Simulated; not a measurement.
This session for a convergence test of the plane-wave cutoff of Si, space group Imma with the program's Python interface holds a mistake.

Run as a notebook:

```python
import dft as az
from tabulate import tabulate
```

```python
lattice = az.Lattice.of(
    [-2.251, 2.3685, 1.275],
    [2.251, -2.3685, 1.275],
    [2.251, 2.3685, -1.275],
)
sites = [
    ('Si', [0.807, 0.057, 0.75]),
    ('Si', [0.193, 0.943, 0.25]),
]
structure = az.Crystal(lattice=lattice)
for symbol, position in sites:
    structure = structure.atom(symbol, position)
```

```python
calc = (
    structure.calculation()
    .functional(az.Functional.PBE)
    .kpoints(4, 4, 4, spacing=0.3)
    .occupations('gaussian')
)

rows = []
for value in [300, 350, 400, 450, 500]:
    rep = calc.basis(value).run(threads=1, pin='off').report
    rows.append((value, rep['free_energy_ev'] / len(rep['lattice']['sites']), rep['n_iterations'], rep['n_pw']))
```

    Traceback (most recent call last):
      File "<cell 3>", line 4, in <module>
        .kpoints(4, 4, 4, spacing=0.3)
         ~~~~~~~^^^^^^^^^^^^^^^^^^^^^^
      ...
    dft.errors.InputError: .kpoints(mesh=…, spacing=…): a call gives one of these, and each replaces what the others stated  [kpoints.mp_grid]

Why does it end like this?

The fault: mesh divisions and a spacing exclude each other. The correction:

```diff
--- before
+++ after
@@
     .functional(az.Functional.PBE)
-    .kpoints(4, 4, 4, spacing=0.3)
+    .kpoints(12)
     .occupations('gaussian')
```

The cells in order, each with its output:

(earlier cells as before)

**Cell 3**
```python
calc = (
    structure.calculation()
    .functional(az.Functional.PBE)
    .kpoints(12)
    .occupations('gaussian')
)

rows = []
for value in [300, 350, 400, 450, 500]:
    rep = calc.basis(value).run(threads=1, pin='off').report
    rows.append((value, rep['free_energy_ev'] / len(rep['lattice']['sites']), rep['n_iterations'], rep['n_pw']))
```
Output:
```text
DeckWarning: basis.ecutwfc = 300 eV is below the records' recommended 420 eV, and the density's cutoff is lower with it unless basis.ecutrho_ratio is high enough to keep the records' density cutoff: compare with a run at a higher cutoff
DeckWarning: basis.ecutwfc = 350 eV is below the records' recommended 420 eV, and the density's cutoff is lower with it unless basis.ecutrho_ratio is high enough to keep the records' density cutoff: compare with a run at a higher cutoff
DeckWarning: basis.ecutwfc = 400 eV is below the records' recommended 420 eV, and the density's cutoff is lower with it unless basis.ecutrho_ratio is high enough to keep the records' density cutoff: compare with a run at a higher cutoff
```

**Cell 4**
```python
print(tabulate(rows, headers=['cutoff (eV)', 'F/atom (eV)', 'iterations', 'plane waves'], floatfmt='.4f', tablefmt='plain'))
```
Output:
```text
  cutoff (eV)    F/atom (eV)    iterations    plane waves
          300      -635.4246             6            319
          350      -635.4397             6            399
          400      -635.4433             6            505
          450      -635.4438             6            583
          500      -635.4438             6            693
```

**Cell 5**
```python
# the last row is the reference
for row in rows[:-1]:
    shift = 1000 * (row[1] - rows[-1][1])
    print(f'{row[0]}: {shift:+.2f} meV/atom' + ('  (within 2 meV)' if abs(shift) < 2 else ''))
```
Output:
```text
300: +19.21 meV/atom
350: +4.12 meV/atom
400: +0.46 meV/atom  (within 2 meV)
450: +0.02 meV/atom  (within 2 meV)
```

Notes:
- This isn't the structure that Si takes at ambient conditions.
- Warnings are shown shortened and without file and line.
- Shifts are counted from the last row, which is itself no proven limit.
- It ran for 15 s on 1 thread of Arm Neoverse V1 (shared host), peak memory 0.4 GiB.
